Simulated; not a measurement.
A 12-atom cell of TaNO (C2/m) from a materials database: a relaxation of cell and atoms in a plane-wave code (r2SCAN). It starts from the PBE relaxation's end cell.

```yaml
crystal:
  lattice:
    - [6.5807404526, -1.9429316337, 0.0024170678]
    - [6.5807404526, 1.9429316337, 0.0024170678]
    - [-2.0515383433, 0.0, 6.4348894819]
  atoms:
    - { symbol: Ta, position: [0.602407607, 0.602407607, 0.207878149] }
    - { symbol: Ta, position: [0.397592393, 0.397592393, 0.792121851] }
    - { symbol: Ta, position: [0.311544402, 0.311544402, 0.1937859796] }
    - { symbol: Ta, position: [0.688455598, 0.688455598, 0.8062140204] }
    - { symbol: "N", position: [0.7585957173, 0.7585957173, 0.1478482249] }
    - { symbol: "N", position: [0.2414042827, 0.2414042827, 0.8521517751] }
    - { symbol: "N", position: [0.44592453, 0.44592453, 0.1376038674] }
    - { symbol: "N", position: [0.55407547, 0.55407547, 0.8623961326] }
    - { symbol: O, position: [0.6403770162, 0.6403770162, 0.5070828374] }
    - { symbol: O, position: [0.3596229838, 0.3596229838, 0.4929171626] }
    - { symbol: O, position: [0.8661165894, 0.8661165894, 0.7896439275] }
    - { symbol: O, position: [0.1338834106, 0.1338834106, 0.2103560725] }
kpoints:
  mp_grid: { grid: [6, 6, 4] }
hamiltonian:
  xc: r2scan
scf:
  occupations: { method: fermi_dirac, width: 0.02 }
relax:
  f_tol: 0.005
  cell: {}
```

The trajectory has 9 recorded frames, each with positions in Å and forces in eV/Å. Some frames, the last among them, repeat a geometry solved again on a basis re-selected at its cell; pressure is positive in compression.

Step 1: energy 0.0 meV/atom from step 1, largest force component 0.156 eV/Å, pressure -4.72 GPa
```xyz
12
Lattice="6.5807 -1.9429 0.0024 6.5807 1.9429 0.0024 -2.0515 0.0000 6.4349" Properties=species:S:1:pos:R:3:forces:R:3 pbc="T T T"
Ta    7.5021    0.0000    1.3406   -0.0777    0.0000    0.1555
Ta    3.6078    0.0000    5.0991    0.0777    0.0000   -0.1555
Ta    3.7028    0.0000    1.2485    0.1040    0.0000    0.1549
Ta    7.4071    0.0000    5.1912   -0.1040    0.0000   -0.1549
N     9.6809    0.0000    0.9551   -0.0686    0.0000   -0.0791
N     1.4290    0.0000    5.4847    0.0686    0.0000    0.0791
N     5.5867    0.0000    0.8876   -0.0739    0.0000   -0.0573
N     5.5232    0.0000    5.5521    0.0739    0.0000    0.0573
O     7.3880    0.0000    3.2661    0.0587    0.0000   -0.0133
O     3.7219    0.0000    3.1736   -0.0587    0.0000    0.0133
O     9.7794    0.0000    5.0855   -0.0569    0.0000    0.0235
O     1.3305    0.0000    1.3543    0.0569    0.0000   -0.0235
```

Step 2: energy -4.0 meV/atom from step 1, largest force component 0.076 eV/Å, pressure +1.23 GPa
```xyz
12
Lattice="6.5214 -1.9269 -0.0050 6.5214 1.9269 -0.0050 -2.0403 0.0000 6.3918" Properties=species:S:1:pos:R:3:forces:R:3 pbc="T T T"
Ta    7.4345    0.0000    1.3211   -0.0404    0.0000    0.0335
Ta    3.5681    0.0000    5.0607    0.0404    0.0000   -0.0335
Ta    3.6651    0.0000    1.2393   -0.0418    0.0000    0.0757
Ta    7.3374    0.0000    5.1425    0.0418    0.0000   -0.0757
N     9.5900    0.0000    0.9326    0.0646    0.0000    0.0668
N     1.4126    0.0000    5.4491   -0.0646    0.0000   -0.0668
N     5.5331    0.0000    0.8712    0.0534    0.0000    0.0362
N     5.4694    0.0000    5.5106   -0.0534    0.0000   -0.0362
O     7.3251    0.0000    3.2318   -0.0081    0.0000   -0.0016
O     3.6774    0.0000    3.1500    0.0081    0.0000    0.0016
O     9.6758    0.0000    5.0427   -0.0222    0.0000   -0.0200
O     1.3267    0.0000    1.3391    0.0222    0.0000    0.0200
```

Step 3: energy -4.3 meV/atom from step 1, largest force component 0.035 eV/Å, pressure -0.02 GPa
```xyz
12
Lattice="6.5331 -1.9293 0.0006 6.5331 1.9293 0.0006 -2.0384 0.0000 6.4022" Properties=species:S:1:pos:R:3:forces:R:3 pbc="T T T"
Ta    7.4492    0.0000    1.3318   -0.0346    0.0000    0.0151
Ta    3.5785    0.0000    5.0717    0.0346    0.0000   -0.0151
Ta    3.6751    0.0000    1.2465   -0.0325    0.0000    0.0331
Ta    7.3526    0.0000    5.1570    0.0325    0.0000   -0.0331
N     9.6109    0.0000    0.9437    0.0062    0.0000    0.0264
N     1.4168    0.0000    5.4598   -0.0062    0.0000   -0.0264
N     5.5462    0.0000    0.8785    0.0056    0.0000    0.0122
N     5.4815    0.0000    5.5250   -0.0056    0.0000   -0.0122
O     7.3392    0.0000    3.2444   -0.0049    0.0000    0.0015
O     3.6885    0.0000    3.1591    0.0049    0.0000   -0.0015
O     9.6955    0.0000    5.0564   -0.0127    0.0000   -0.0033
O     1.3321    0.0000    1.3471    0.0127    0.0000    0.0033
```

Task: How does the relaxation go on, and where does it end?

Result:
Step 4: energy -4.3 meV/atom from step 1, largest force component 0.033 eV/Å, pressure +0.01 GPa
```xyz
12
Lattice="6.5310 -1.9291 0.0037 6.5310 1.9291 0.0037 -2.0347 0.0000 6.4021" Properties=species:S:1:pos:R:3:forces:R:3 pbc="T T T"
Ta    7.4444    0.0000    1.3363   -0.0290    0.0000   -0.0001
Ta    3.5829    0.0000    5.0732    0.0290    0.0000    0.0001
Ta    3.6711    0.0000    1.2491   -0.0069    0.0000    0.0330
Ta    7.3562    0.0000    5.1605    0.0069    0.0000   -0.0330
N     9.6069    0.0000    0.9497    0.0060    0.0000    0.0195
N     1.4204    0.0000    5.4599   -0.0060    0.0000   -0.0195
N     5.5428    0.0000    0.8802    0.0250    0.0000   -0.0054
N     5.4845    0.0000    5.5293   -0.0250    0.0000    0.0054
O     7.3303    0.0000    3.2485    0.0122    0.0000    0.0016
O     3.6970    0.0000    3.1611   -0.0122    0.0000   -0.0016
O     9.6941    0.0000    5.0570   -0.0037    0.0000    0.0069
O     1.3332    0.0000    1.3526    0.0037    0.0000   -0.0069
```

Step 5: energy -4.3 meV/atom from step 1, largest force component 0.037 eV/Å, pressure -0.07 GPa
```xyz
12
Lattice="6.5317 -1.9289 -0.0034 6.5317 1.9289 -0.0034 -2.0419 0.0000 6.4061" Properties=species:S:1:pos:R:3:forces:R:3 pbc="T T T"
Ta    7.4440    0.0000    1.3284   -0.0094    0.0000   -0.0067
Ta    3.5775    0.0000    5.0709    0.0094    0.0000    0.0067
Ta    3.6708    0.0000    1.2465   -0.0099    0.0000    0.0086
Ta    7.3507    0.0000    5.1528    0.0099    0.0000   -0.0086
N     9.6070    0.0000    0.9401    0.0177    0.0000    0.0109
N     1.4145    0.0000    5.4592   -0.0177    0.0000   -0.0109
N     5.5423    0.0000    0.8744    0.0371    0.0000    0.0007
N     5.4792    0.0000    5.5249   -0.0371    0.0000   -0.0007
O     7.3302    0.0000    3.2407    0.0006    0.0000    0.0060
O     3.6914    0.0000    3.1586   -0.0006    0.0000   -0.0060
O     9.6887    0.0000    5.0497   -0.0012    0.0000    0.0030
O     1.3328    0.0000    1.3496    0.0012    0.0000   -0.0030
```

Step 6: energy -4.3 meV/atom from step 1, largest force component 0.006 eV/Å, pressure 0.00 GPa
```xyz
12
Lattice="6.5311 -1.9284 -0.0016 6.5311 1.9284 -0.0016 -2.0400 0.0000 6.4051" Properties=species:S:1:pos:R:3:forces:R:3 pbc="T T T"
Ta    7.4432    0.0000    1.3294    0.0047    0.0000   -0.0014
Ta    3.5790    0.0000    5.0725   -0.0047    0.0000    0.0014
Ta    3.6704    0.0000    1.2484   -0.0026    0.0000    0.0023
Ta    7.3518    0.0000    5.1535    0.0026    0.0000   -0.0023
N     9.6082    0.0000    0.9434   -0.0037    0.0000   -0.0043
N     1.4140    0.0000    5.4586    0.0037    0.0000    0.0043
N     5.5431    0.0000    0.8761   -0.0022    0.0000   -0.0018
N     5.4791    0.0000    5.5258    0.0022    0.0000    0.0018
O     7.3302    0.0000    3.2420    0.0005    0.0000    0.0057
O     3.6920    0.0000    3.1600   -0.0005    0.0000   -0.0057
O     9.6875    0.0000    5.0533    0.0021    0.0000   -0.0028
O     1.3347    0.0000    1.3486   -0.0021    0.0000    0.0028
```

Step 7: energy -4.3 meV/atom from step 1, largest force component 0.005 eV/Å, pressure 0.00 GPa
```xyz
12
Lattice="6.5310 -1.9285 -0.0018 6.5310 1.9285 -0.0018 -2.0401 0.0000 6.4052" Properties=species:S:1:pos:R:3:forces:R:3 pbc="T T T"
Ta    7.4433    0.0000    1.3293   -0.0019    0.0000   -0.0008
Ta    3.5786    0.0000    5.0724    0.0019    0.0000    0.0008
Ta    3.6703    0.0000    1.2483    0.0019    0.0000   -0.0006
Ta    7.3517    0.0000    5.1534   -0.0019    0.0000    0.0006
N     9.6078    0.0000    0.9429   -0.0004    0.0000   -0.0005
N     1.4142    0.0000    5.4587    0.0004    0.0000    0.0005
N     5.5430    0.0000    0.8757   -0.0002    0.0000    0.0001
N     5.4790    0.0000    5.5259    0.0002    0.0000   -0.0001
O     7.3301    0.0000    3.2422    0.0001    0.0000   -0.0052
O     3.6919    0.0000    3.1594   -0.0001    0.0000    0.0052
O     9.6876    0.0000    5.0523    0.0005    0.0000   -0.0008
O     1.3343    0.0000    1.3493   -0.0005    0.0000    0.0008
```

Step 8: energy -4.3 meV/atom from step 1, largest force component 0.004 eV/Å, pressure 0.00 GPa
```xyz
12
Lattice="6.5312 -1.9284 -0.0016 6.5312 1.9284 -0.0016 -2.0400 0.0000 6.4049" Properties=species:S:1:pos:R:3:forces:R:3 pbc="T T T"
Ta    7.4435    0.0000    1.3291    0.0025    0.0000    0.0031
Ta    3.5790    0.0000    5.0727   -0.0025    0.0000   -0.0031
Ta    3.6704    0.0000    1.2485   -0.0022    0.0000    0.0022
Ta    7.3521    0.0000    5.1532    0.0022    0.0000   -0.0022
N     9.6080    0.0000    0.9432    0.0011    0.0000   -0.0009
N     1.4145    0.0000    5.4586   -0.0011    0.0000    0.0009
N     5.5431    0.0000    0.8759   -0.0014    0.0000   -0.0001
N     5.4794    0.0000    5.5259    0.0014    0.0000    0.0001
O     7.3304    0.0000    3.2420   -0.0004    0.0000    0.0039
O     3.6921    0.0000    3.1598    0.0004    0.0000   -0.0039
O     9.6882    0.0000    5.0523   -0.0004    0.0000    0.0016
O     1.3343    0.0000    1.3495    0.0004    0.0000   -0.0016
```

Step 9: energy -4.2 meV/atom from step 1, largest force component 0.004 eV/Å, pressure +0.01 GPa
```xyz
12
Lattice="6.5312 -1.9284 -0.0016 6.5312 1.9284 -0.0016 -2.0400 0.0000 6.4049" Properties=species:S:1:pos:R:3:forces:R:3 pbc="T T T"
Ta    7.4435    0.0000    1.3291    0.0025    0.0000    0.0030
Ta    3.5790    0.0000    5.0727   -0.0025    0.0000   -0.0030
Ta    3.6704    0.0000    1.2485   -0.0022    0.0000    0.0021
Ta    7.3521    0.0000    5.1532    0.0022    0.0000   -0.0021
N     9.6080    0.0000    0.9432    0.0011    0.0000   -0.0009
N     1.4145    0.0000    5.4586   -0.0011    0.0000    0.0009
N     5.5431    0.0000    0.8759   -0.0014    0.0000    0.0000
N     5.4794    0.0000    5.5259    0.0014    0.0000    0.0000
O     7.3304    0.0000    3.2420   -0.0005    0.0000    0.0039
O     3.6921    0.0000    3.1598    0.0005    0.0000   -0.0039
O     9.6882    0.0000    5.0523   -0.0003    0.0000    0.0016
O     1.3343    0.0000    1.3495    0.0003    0.0000   -0.0016
```

In 8 steps the volume changed by -2.0 %; between the first SCF and the last, each on a basis chosen for its cell, the energy fell by 4.2 meV an atom. Final cell: space group C2/m (No. 12), monoclinic; conventional cell a = 13.062 Å, b = 3.857 Å, c = 6.722 Å, β = 107.7°, 13.44 Å³ an atom. Ta has 3 O at 1.92–1.97 Å and 3 N at 1.95–2.21 Å; Ta has 4 N at 1.91–2.21 Å and 2 O at 1.91–2.34 Å; N has 4 Ta at 2.04–2.21 Å; N has 3 Ta at 1.91–2.21 Å; O has 2 Ta at 1.91–1.92 Å; O has 3 Ta at 1.97–2.34 Å.

Wall time 31 s on 1 × NVIDIA H100 80GB HBM3 with 2 threads of AMD EPYC 7R13 Processor (Zen 3), with other jobs on the host; peak host memory 1.3 GiB.

Calculated for a static, non-magnetic cell.
